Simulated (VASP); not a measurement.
# TlBiS2 (R-3m) in VASP: a series of runs

Runs on TlBiS2. Level: r2SCAN. Tasks: single point.

Program: VASP 6.6.1. These are calculated values, not measurements. Logs are shortened: lines on timing, memory, paths and dates and some standing lists are left out, and cuts for length are marked.

## 1. The cell of the first run

The structure is trigonal, space group R-3m (No. 166). The conventional cell has a = 4.120 Å, b = 4.120 Å, c = 22.266 Å, α = 90.00°, β = 90.00°, γ = 120.00°. Tl (site symmetry -3m) has 6 S at 3.20 Å as nearest neighbours. Bi (site symmetry -3m) is surrounded by 6 S at 2.85 Å. Around S (site symmetry 3m) lie 3 Bi at 2.85 Å and 3 Tl at 3.20 Å.

## 2. Single point, r2SCAN (cell and atoms relaxed from 0.94 times the given volume)

POSCAR reads:

```
TlBiS2
1.0
    2.0601949386      1.1894541023      7.4219854907
   -2.0601949386      1.1894541023      7.4219854907
    0.0000000000     -2.3789082048      7.4219854907
Tl Bi S
1 1 2
Direct
    0.5000000000      0.5000000000      0.5000000000
    0.0000000000      0.0000000000      0.0000000000
    0.2630606492      0.2630606492      0.2630606492
    0.7369393508      0.7369393508      0.7369393508
```

INCAR.step1 reads:

```
SYSTEM = TlBiS2
ALGO     = Normal         ! electronic algorithm
EDIFF    = 1E-4           ! SCF threshold, eV
ENCUT    = 520            ! plane-wave cutoff, eV
GGA      = PE             ! functional
ISMEAR   = -1             ! smearing method
LASPH    = .True.         ! aspherical terms in the spheres
LCHARG   = .False.        ! write CHGCAR
LREAL    = .False.        ! projectors in reciprocal space
LWAVE    = .True.         ! write WAVECAR
NBANDS   = 28             ! bands
NELM     = 100            ! most SCF steps
PREC     = Accurate       ! precision mode
SIGMA    = 0.02           ! smearing width, eV
```

INCAR.step2 reads:

```
SYSTEM = TlBiS2
ALGO     = Normal         ! electronic algorithm
EDIFF    = 1E-7           ! SCF threshold, eV
ENCUT    = 520            ! plane-wave cutoff, eV
ISIF     = 2              ! what is computed and relaxed
ISMEAR   = -1             ! smearing method
ISTART   = 1            
LASPH    = .True.         ! aspherical terms in the spheres
LCHARG   = .False.        ! write CHGCAR
LMIXTAU  = .True.       
LREAL    = .False.        ! projectors in reciprocal space
LWAVE    = .False.        ! write WAVECAR
METAGGA  = R2SCAN         ! meta-GGA
NBANDS   = 28             ! bands
NELM     = 100            ! most SCF steps
PREC     = Accurate       ! precision mode
SIGMA    = 0.02           ! smearing width, eV
```

KPOINTS reads:

```
k-points
0
Gamma
  7 7 7
  0 0 0
```

Potentials or basis: VASP PAW PBE potentials, release 64 (Tl_d, Bi_d, S).

Launch:

```
$ cat potpaw_PBE.64/Tl_d/POTCAR potpaw_PBE.64/Bi_d/POTCAR potpaw_PBE.64/S/POTCAR > POTCAR
$ cp INCAR.step1 INCAR
$ mpirun -np 1 vasp_std > vasp.out
$ cp INCAR.step2 INCAR
$ mpirun -np 1 vasp_std > vasp.out
```

OUTCAR:

```text
SYSTEM = TlBiS2
   EDIFF = 1E-7
   ENCUT = 520
   ISIF = 2
   ISMEAR = -1
   ISTART = 1
   LASPH = .True.
   LREAL = .False.
   METAGGA = R2SCAN
   NELM = 100
   PREC = Accurate

 ion  position               nearest neighbor table
   1  0.500  0.500  0.500-   3 3.20   3 3.20   4 3.20   4 3.20   3 3.20   4 3.20
   2  0.000  0.000  0.000-   4 2.85   3 2.85   4 2.85   4 2.85   3 2.85   3 2.85
   3  0.263  0.263  0.263-   2 2.85   2 2.85   2 2.85   1 3.20   1 3.20   1 3.20
   4  0.737  0.737  0.737-   2 2.85   2 2.85   2 2.85   1 3.20   1 3.20   1 3.20

  LATTYP: Found a trigonal (rhomboedric) cell.
 ALAT       =     7.7939125522
 COS(alpha) =     0.8602552278

  Lattice vectors:

 A1 = (   2.0601949386,   1.1894541023,   7.4219854907)
 A2 = (  -2.0601949386,   1.1894541023,   7.4219854907)
 A3 = (   0.0000000000,  -2.3789082048,   7.4219854907)

Analysis of symmetry for initial positions (statically):
=====================================================================
 Subroutine PRICEL returns:
 Original cell was already a primitive cell.

 Routine SETGRP: Setting up the symmetry group for a
 trigonal (rhombohedral) supercell.

 Subroutine GETGRP returns: Found 12 space group operations
 (whereof 12 operations were pure point group operations)
 out of a pool of 12 trial point group operations.

The static configuration has the point symmetry D_3d.

Analysis of symmetry for dynamics (positions and initial velocities):
=====================================================================
 Subroutine PRICEL returns:
 Original cell was already a primitive cell.

 Routine SETGRP: Setting up the symmetry group for a
 trigonal (rhombohedral) supercell.

 Subroutine GETGRP returns: Found 12 space group operations
 (whereof 12 operations were pure point group operations)
 out of a pool of 12 trial point group operations.

The dynamic configuration has the point symmetry D_3d.

 Subroutine INISYM returns: Found 12 space group operations
 (whereof 12 operations are pure point group operations),
 and found     1 'primitive' translations

----------------------------------------------------------------------------------------

                                     Primitive cell

  volume of cell :     109.1258

[... 90 lines left out ...]
   ENCUT  =  520.0 eV  38.22 Ry    6.18 a.u.  14.49 14.49 14.49*2*pi/ulx,y,z
   NELM   =    100;   NELMIN=  2; NELMDL=  0     # of ELM steps
   EDIFF  = 0.1E-06   stopping-criterion for ELM
   LREAL  =      F    real-space projection
   EDIFFG = 0.1E-05   stopping-criterion for IOM
   NSW    =      0    number of steps for IOM
   IBRION =     -1    ionic relax: 0-MD 1-quasi-New 2-CG
   NFREE  =      0    steps in history (QN), initial steepest desc. (CG)
   ISIF   =      2    stress and relaxation
   ISYM   =      2    0-nonsym 1-usesym 2-fastsym
   POTIM  = 0.5000    time-step for ionic-motion
   TEBEG  =    0.0;   TEEND  =   0.0 temperature during run
   PSTRESS=    0.0 pullay stress
   NELECT =      40.0000    total number of electrons
   NUPDOWN=      -1.0000    fix difference up-down
   EMIN   =  10.00;   EMAX   =-10.00  energy-range for DOS
   EFERMI =   0.00;   METHOD = LEGACY
   ISMEAR =    -1;   SIGMA  =   0.02  broadening in eV -4-tet -1-fermi 0-gaus
   EFERMI_NEDOS =   21; number of points for ismear=-14 and -15
   IALGO  =     38    algorithm
   IMIX   =      4    mixing-type and parameters
     AMIX     =   0.40;   BMIX     =  1.00
     AMIX_MAG =   1.60;   BMIX_MAG =  1.00
  volume/ion in A,a.u.               =      27.28       184.10
  Fermi-wavevector in a.u.,A,eV,Ry     =   1.171617  2.214035 18.676536  1.372687
  Thomas-Fermi vector in A             =   2.308058
   LORBIT       =      0    0 simple, 1 ext, 2 COOP (PROOUT), +10 PAW based schemes
   METAGGA = R2SCAN    functional components
   LHFCALC =     F    Hartree Fock is set to
   AEXX    =    0.0000 exact exchange contribution
   IVDW    =     0    specifies the selected vdW correction
   LEPSILON=     F    determine dielectric tensor
   LRPA    =     F    only Hartree local field effects (RPA)
 non-spin polarized calculation
  energy-cutoff  :      520.00
  volume of cell :      109.13
 maximum number of plane-waves:      2971
 NGX is ok and might be reduce to    60
   NGX = 29   NGY = 29   NGZ = 29

 number of electron      39.9999999 magnetization

 Free energy of the ion-electron system (eV)
  ---------------------------------------------------
  ext. energy  EPLUGINS =         0.00000000
  ---------------------------------------------------
  free energy    TOTEN  =      -129.65195073 eV

  energy without entropy =     -129.65195073  energy(sigma->0) =     -129.65195073

 E-fermi :   5.2782     XC(G=0):  -9.9919

 val. band max:        4.9276815463   @ k =   0.0000   0.0000   0.0000
 cond. band min:       5.6523569113   @ k =   0.0000   0.0000   0.0000
 fundamental gap:      0.7246753650
 Fermi energy:         5.2781607078

 k-point     1 :       0.0000    0.0000    0.0000
  band No.  band energies     occupation
      1     -18.8742      2.00000
      2     -18.8661      2.00000
      3     -18.8661      2.00000
      4     -18.8537      2.00000
      5     -18.8537      2.00000
      6      -9.6696      2.00000
[... 733 lines left out ...]
     27      11.6653      0.00000
     28      12.3565      0.00000

 [... further k-points ...]

------------------------ aborting loop because EDIFF is reached ----------------------------------------

  FORCE on cell =-STRESS in cart. coord.  units (eV):
  Direction    XX          YY          ZZ          XY          YZ          ZX
  --------------------------------------------------------------------------------------
  -------------------------------------------------------------------------------------
  Total       -0.0076631     -0.0076631     -0.0120497      0.0000000      0.0000000      0.0000000
  in kB       -0.1125088     -0.1125088     -0.1769129      0.0000000      0.0000000      0.0000000
  external PRESSURE =      -0.1339769 kB  Pullay stress =       0.0000000 kB

 VOLUME and BASIS-vectors are now :
 -----------------------------------------------------------------------------
  energy-cutoff  :      520.00
  volume of cell :      109.13
      direct lattice vectors                 reciprocal lattice vectors
     2.060194939  1.189454102  7.421985491     0.242695480  0.140120301  0.044911612
    -2.060194939  1.189454102  7.421985491    -0.242695480  0.140120301  0.044911612
     0.000000000 -2.378908205  7.421985491     0.000000000 -0.280240602  0.044911612

 POSITION                                       TOTAL-FORCE (eV/Angst)
 -----------------------------------------------------------------------------------
      0.00000     -0.00000     11.13298         0.000000      0.000000     -0.000000
      0.00000      0.00000      0.00000        -0.000000      0.000000     -0.000000
      0.00000     -0.00000      5.85730        -0.000000      0.000000     -0.003271
      0.00000     -0.00000     16.40866        -0.000000     -0.000000      0.003271
 -----------------------------------------------------------------------------------
    total drift:                                0.000000      0.000000      0.000000

  FREE ENERGIE OF THE ION-ELECTRON SYSTEM (eV)
  ---------------------------------------------------
  free  energy   TOTEN  =      -129.6519507286 eV

  energy  without entropy=     -129.6519507286  energy(sigma->0) =     -129.65195073
```

OUTCAR.step1:

```text
SYSTEM = TlBiS2
   EDIFF = 1E-4
   ENCUT = 520
   GGA = PE
   ISMEAR = -1
   LASPH = .True.
[... 974 lines left out ...]
      0.00000      0.00000      0.00000         0.000000      0.000000     -0.000000
      0.00000     -0.00000      5.85730         0.000000      0.000000     -0.075470
      0.00000     -0.00000     16.40866         0.000000     -0.000000      0.075470
 -----------------------------------------------------------------------------------
    total drift:                                0.000000      0.000000      0.000000

  FREE ENERGIE OF THE ION-ELECTRON SYSTEM (eV)
  ---------------------------------------------------
  free  energy   TOTEN  =       -16.0343679789 eV

  energy  without entropy=      -16.0343679628  energy(sigma->0) =      -16.03436797
```

OSZICAR.step1:

```text
N       E                     dE             d eps       ncg     rms          rms(c)
DAV:   1     0.324537799867E+03    0.32454E+03   -0.19473E+04  2464   0.142E+03
DAV:   2     0.133827608836E+02   -0.31116E+03   -0.30130E+03  2596   0.361E+02
DAV:   3    -0.159599699088E+02   -0.29343E+02   -0.28567E+02  3000   0.111E+02
DAV:   4    -0.170348632329E+02   -0.10749E+01   -0.10714E+01  2772   0.219E+01
DAV:   5    -0.170712323279E+02   -0.36369E-01   -0.36364E-01  3408   0.429E+00    0.684E+00
DAV:   6    -0.160102715221E+02    0.10610E+01   -0.25646E+00  3136   0.807E+00    0.513E+00
DAV:   7    -0.160311507681E+02   -0.20879E-01   -0.51151E-01  2676   0.267E+00    0.271E+00
DAV:   8    -0.160345527602E+02   -0.34020E-02   -0.39216E-02  2908   0.142E+00    0.512E-01
DAV:   9    -0.160339376819E+02    0.61508E-03   -0.88341E-03  2952   0.542E-01    0.180E-01
DAV:  10    -0.160341308740E+02   -0.19319E-03   -0.11087E-03  2724   0.161E-01    0.839E-02
DAV:  11    -0.160343763529E+02   -0.24548E-03   -0.41318E-04  2476   0.111E-01    0.546E-02
DAV:  12    -0.160343679789E+02    0.83740E-05   -0.31964E-05  1480   0.383E-02
   1 F= -.16034368E+02 E0= -.16034368E+02  d E =-.160629E-07
```

Wall time 21 min (1 thread of AMD EPYC 9R45 (Zen 5), shared host); peak memory 0.58 GiB.

Results:

```
Free energy            : -129.6520 eV
Pressure               : 0.0 GPa
Largest force          : 0.003 eV/Å
Band gap on the k mesh : 0.72 eV, direct
```

Forces on the atoms (eV/Å):
```
Tl   0.000  0.000  0.000
Bi   0.000  0.000  0.000
S    0.000  0.000 -0.003
S    0.000  0.000  0.003
```

Caveat: the PAW data sets were made with another functional, which shifts forces and pressure a little; spin-orbit coupling is left out, which as a rule narrows the gap of such compounds by several tenths of an eV; an odd mesh through Γ misses points on the zone boundary, where band edges often lie.

## 3. Single point, r2SCAN

POSCAR reads:

```
TlBiS2
1.0
    2.0603393192      1.1895374605      7.4234260822
   -2.0603393192      1.1895374605      7.4234260822
    0.0000000000     -2.3790749211      7.4234260822
Tl Bi S
1 1 2
Direct
    0.5000000000      0.5000000000      0.5000000000
    0.0000000000      0.0000000000      0.0000000000
    0.2630661641      0.2630661641      0.2630661641
    0.7369338359      0.7369338359      0.7369338359
```

INCAR.step1 reads:

```
PREC = Accurate ; ENCUT = 520
ISMEAR = -1 ; SIGMA = 0.02
LREAL = F ; LASPH = T
NELM = 100 ; NBANDS = 28
GGA = PE ; ALGO = Normal
EDIFF = 1E-4 ; LWAVE = T
LCHARG = F
```

INCAR.step2 reads:

```
PREC = Accurate ; ENCUT = 520
EDIFF = 1E-6 ; ISMEAR = -1
SIGMA = 0.02 ; LREAL = F
LASPH = T ; NELM = 100
ALGO = Normal ; ISIF = 2
LWAVE = F ; LCHARG = F
METAGGA = R2SCAN ; LMIXTAU = T
NBANDS = 28 ; ISTART = 1
```

KPOINTS reads:

```
regular mesh
0
Gamma
  7 7 7
```

Potentials or basis: VASP PAW PBE potentials, release 64 (Tl_d, Bi_d, S).

Launch:

```
$ cat potpaw_PBE.64/Tl_d/POTCAR potpaw_PBE.64/Bi_d/POTCAR potpaw_PBE.64/S/POTCAR > POTCAR
$ cp INCAR.step1 INCAR
$ mpirun -np 1 vasp_std > vasp.out
$ cp INCAR.step2 INCAR
$ mpirun -np 1 vasp_std > vasp.out
```

OUTCAR:

```text
PREC = Accurate
   ENCUT = 520
   EDIFF = 1E-6
   ISMEAR = -1
   LREAL = F
   LASPH = T
   NELM = 100
   ISIF = 2
   METAGGA = R2SCAN
   ISTART = 1

 ion  position               nearest neighbor table
   1  0.500  0.500  0.500-   3 3.20   4 3.20   3 3.20   3 3.20   4 3.20   4 3.20
   2  0.000  0.000  0.000-   4 2.85   3 2.85   4 2.85   4 2.85   3 2.85   3 2.85
   3  0.263  0.263  0.263-   2 2.85   2 2.85   2 2.85   1 3.20   1 3.20   1 3.20
   4  0.737  0.737  0.737-   2 2.85   2 2.85   2 2.85   1 3.20   1 3.20   1 3.20

  LATTYP: Found a trigonal (rhomboedric) cell.
[... 945 lines left out ...]
  --------------------------------------------------------------------------------------
  -------------------------------------------------------------------------------------
  Total       -0.0170132     -0.0170132     -0.0240482      0.0000000      0.0000000      0.0000000
  in kB       -0.2497038     -0.2497038     -0.3529558      0.0000000      0.0000000      0.0000000
  external PRESSURE =      -0.2841211 kB  Pullay stress =       0.0000000 kB

 VOLUME and BASIS-vectors are now :
 -----------------------------------------------------------------------------
  energy-cutoff  :      520.00
  volume of cell :      109.16
      direct lattice vectors                 reciprocal lattice vectors
     2.060339319  1.189537460  7.423426082     0.242678473  0.140110482  0.044902897
    -2.060339319  1.189537460  7.423426082    -0.242678473  0.140110482  0.044902897
     0.000000000 -2.379074921  7.423426082     0.000000000 -0.280220964  0.044902897

 POSITION                                       TOTAL-FORCE (eV/Angst)
 -----------------------------------------------------------------------------------
      0.00000     -0.00000     11.13514         0.000000     -0.000000      0.000000
      0.00000      0.00000      0.00000         0.000000      0.000000      0.000000
      0.00000     -0.00000      5.85856         0.000000      0.000000     -0.002249
      0.00000     -0.00000     16.41172         0.000000     -0.000000      0.002249
 -----------------------------------------------------------------------------------
    total drift:                               -0.000000     -0.000000      0.000000

  FREE ENERGIE OF THE ION-ELECTRON SYSTEM (eV)
  ---------------------------------------------------
  free  energy   TOTEN  =      -129.6519606054 eV

  energy  without entropy=     -129.6519606053  energy(sigma->0) =     -129.65196061
```

OUTCAR.step1:

```text
PREC = Accurate
   ENCUT = 520
   ISMEAR = -1
   LREAL = F
   LASPH = T
[... 973 lines left out ...]
      0.00000     -0.00000     11.13514         0.000000      0.000000      0.000000
      0.00000      0.00000      0.00000         0.000000      0.000000      0.000000
      0.00000     -0.00000      5.85856         0.000000      0.000000     -0.074532
      0.00000     -0.00000     16.41172         0.000000     -0.000000      0.074532
 -----------------------------------------------------------------------------------
    total drift:                               -0.000000     -0.000000      0.000000

  FREE ENERGIE OF THE ION-ELECTRON SYSTEM (eV)
  ---------------------------------------------------
  free  energy   TOTEN  =       -16.0345737964 eV

  energy  without entropy=      -16.0345737808  energy(sigma->0) =      -16.03457379
```

Wall time 19 min (1 thread of Intel Xeon Platinum 8559C (Emerald Rapids), shared host); peak memory 0.62 GiB.

What came out:

| Property | Result |
| --- | --- |
| Free energy | -129.6520 eV |
| Pressure | 0.0 GPa |
| Band gap on the k mesh | 0.73 eV, direct |

Forces in eV/Å, atoms in the order of the input:
```
Tl   0.000  0.000  0.000
Bi   0.000  0.000  0.000
S    0.000  0.000 -0.002
S    0.000  0.000  0.002
```

Caveat: the PAW data sets were made with another functional, which shifts forces and pressure a little; spin-orbit coupling is left out, which as a rule narrows the gap of such compounds by several tenths of an eV; an odd mesh through Γ misses points on the zone boundary, where band edges often lie.
